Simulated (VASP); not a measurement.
Here is a VASP 6.6.1 calculation.

File INCAR:

```
PREC = Accurate ; ENCUT = 520
EDIFF = 1E-6 ; ISMEAR = 0
SIGMA = 0.028000000000000004 ; LREAL = F
LASPH = T ; NELM = 80
ALGO = Normal ; ISIF = 2
LWAVE = F ; LCHARG = F
GGA = PE
```

KPOINTS

```
Automatic mesh
0
Gamma
  8 8 8
```

File POSCAR:

```
YSb
1.0
    0.0000000000      3.0950000000      3.0950000000
    3.0950000000      0.0000000000      3.0950000000
    3.0950000000      3.0950000000      0.0000000000
Sb Y
1 1
Direct
    0.0000000000      0.0000000000      0.0000000000
    0.5000000000      0.5000000000      0.5000000000
```

Potentials or basis: VASP PAW PBE potentials, release 64 (Sb, Y_sv).

Launch:

```console
$ cat potpaw_PBE.64/Sb/POTCAR potpaw_PBE.64/Y_sv/POTCAR > POTCAR
$ mpirun -np 1 vasp_std > vasp.out
```

Question: Predict the band gap on the k mesh.

Answer: None (metal or under the smearing width).

Question: Predict the pressure.

Answer: 0.5 GPa.

The run has no spin-orbit coupling, so splittings on Sb are missing.

Run time: the PBE single point behind this (2 atoms in its input) took 25 s of wall time on one MPI rank of Intel Xeon Platinum 8259CL (Skylake/Cascade Lake). The host was shared, so the time is rough.
